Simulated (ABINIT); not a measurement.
Here is an ABINIT 10.8.3 (patched build) calculation.

Contents of run.abi:

```
pp_dirpath "./"
pseudos "Ba.GGA_PBE-JTH.xml, O.GGA_PBE-JTH.xml"

acell 3.8890872965 3.8890872965 3.8890872965 Angstrom
rprim
     0.0000000000     0.7071067812     0.7071067812
     0.7071067812     0.0000000000     0.7071067812
     0.7071067812     0.7071067812     0.0000000000
ntypat 2
znucl 56 8
natom 2
typat 1 2
xcart
     0.0000000000     0.0000000000     0.0000000000
     2.7500000000     2.7500000000     2.7500000000 Angstrom

ecut 28.0
pawecutdg 50.0
pawxcdev 0

kptopt 1
ngkpt 8 8 8
nshiftk 1
shiftk 0.0 0.0 0.0

ixc 15

nband 12
occopt 3
tsmear 0.05 eV

nstep 100
tolvrs 1.0e-9

iomode 3
prtwf 0
prtden 0
prteig 0
prtebands 0
```

Potentials or basis: JTH PAW PBE v2.0.

The run is started by

```sh
$ abinit run.abi > log 2>&1
```

(1) Estimate the band gap on the k mesh.

(2) What does it give for the pressure?

## Answers

(1) 2.04 eV, direct.

(2) 6.8 GPa.

Caveat: this set's barium file shifts pressures by 1.5 GPa and gaps by 0.1 eV against other sets; the PAW data sets were made with another functional, which shifts forces and pressure a little; spin-orbit coupling is left out, which moves the levels of the heavy elements.

Cost: the RPBE single point behind this (2 atoms in its input) took 39 s on one thread of Intel Xeon Platinum 8488C (Sapphire Rapids). The host was shared with other jobs, which can slow a run.
